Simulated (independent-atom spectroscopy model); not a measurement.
# CuBiSCl₂: X-ray fluorescence

Material: CuBiSCl₂, density 5.717 g/cm³ (from a cell in the Crystallography Open Database). Calculated with the Sherman equation for a thick sample under monochromatic light: primary fluorescence only, ideal detector. Only a fixed set of main lines is modelled (Kα, Kβ; from Sc Lℓ, Lη, Lα, Lβ1-4,6,15, Lγ1-3; from Gd Mα and Mβ, which are rough), and Siegbahn partners within 80 eV are merged at their weighted mean. Lines under 1 keV or 0.3 % are left out.

Input settings:

```yaml
task: "xrf"
elements: ["Cu", "Bi", "S", "Cl"]
counts: [1, 1, 1, 2]
density: 5.717   # g/cm^3
photon_energy: 17.479   # keV
incidence_angle: 60   # deg
take_off_angle: 40   # deg
```

Conditions: 17.479 keV photons, incidence 60°, take-off 40° from the surface.

| energy (keV) | assignment | relative intensity | depth (μm) |
| --- | --- | --- | --- |
| 2.422 | Bi Mα1,2 | 3.3 | 1.3 |
| 2.525 | Bi Mβ | 1.7 | 1.2 |
| 8.041 | Cu Kα1,2 | 24.6 | 4.9 |
| 8.905 | Cu Kβ1,3 | 4.0 | 5.9 |
| 9.419 | Bi Lℓ | 4.7 | 5.4 |
| 10.731 | Bi Lα2 | 11.2 | 6.7 |
| 10.839 | Bi Lα1 | 100.0 | 6.9 |
| 11.712 | Bi Lη | 1.9 | 7.7 |
| 12.480 | Bi Lβ6 | 1.8 | 8.5 |
| 12.691 | Bi Lβ4 | 6.5 | 8.7 |
| 12.976 | Bi Lβ2,15 | 28.2 | 9.0 |
| 13.024 | Bi Lβ1 | 83.1 | 9.0 |
| 13.211 | Bi Lβ3 | 7.3 | 9.2 |
| 15.248 | Bi Lγ1 | 15.4 | 8.1 |
| 15.582 | Bi Lγ2 | 1.6 | 8.4 |
| 15.709 | Bi Lγ3 | 1.9 | 8.5 |

The depth is the 1/e sampling depth of each line in this geometry.

No peak is listed for S, Cl: its lines are not excited, lie outside the range or fall under the cut.
